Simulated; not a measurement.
## Two states of GdSn$_{3}$

```xyz
8
Lattice="4.6817 0.0000 0.0000 0.0000 9.3634 0.0000 0.0000 0.0000 4.6817" Properties=species:S:1:pos:R:3 pbc="T T T"
Sn    0.0000    2.3408    2.3408
Sn    0.0000    7.0225    2.3408
Sn    2.3408    0.0000    2.3408
Sn    2.3408    4.6817    2.3408
Sn    2.3408    2.3408    0.0000
Sn    2.3408    7.0225    0.0000
Gd    0.0000    0.0000    0.0000
Gd    0.0000    4.6817    0.0000
```

Method: PBE; PAW, plane waves to 420 eV, 5×3×5 Γ-centred mesh, fermi-dirac occupations (width 0.0914 eV), atoms fixed.

State A: Gd7 down, Gd8 up (collinear spin). State B: Gd7 down, Gd8 down (collinear spin).

Which state is lower, and how do they differ?

State A is lower by 3.7 meV an atom at zero smearing; in free energy at this smearing B lies +3.2 meV an atom from A. So small a gap isn't resolved on this mesh where a state is a metal.

```tsv
state	free energy (meV/atom)	largest moment in a small sphere (μB)	net moment (μB/cell)	gap on mesh (eV)	pressure (GPa)	largest force (eV/Å)
A	0.0	6.93	0.00	metal	2.1	0.00
B	3.2	6.88	13.68	metal	2.2	0.00
```

Origin: a database entry at a rescaled volume. Caveats: f shells without a U or exact exchange are poorly placed.

Cost: of two timed runs behind this (inputs of 8 atoms), the shorter took 47 s of wall time and the longer 2.5 min, on one thread (processor not recorded). The program was a development build.
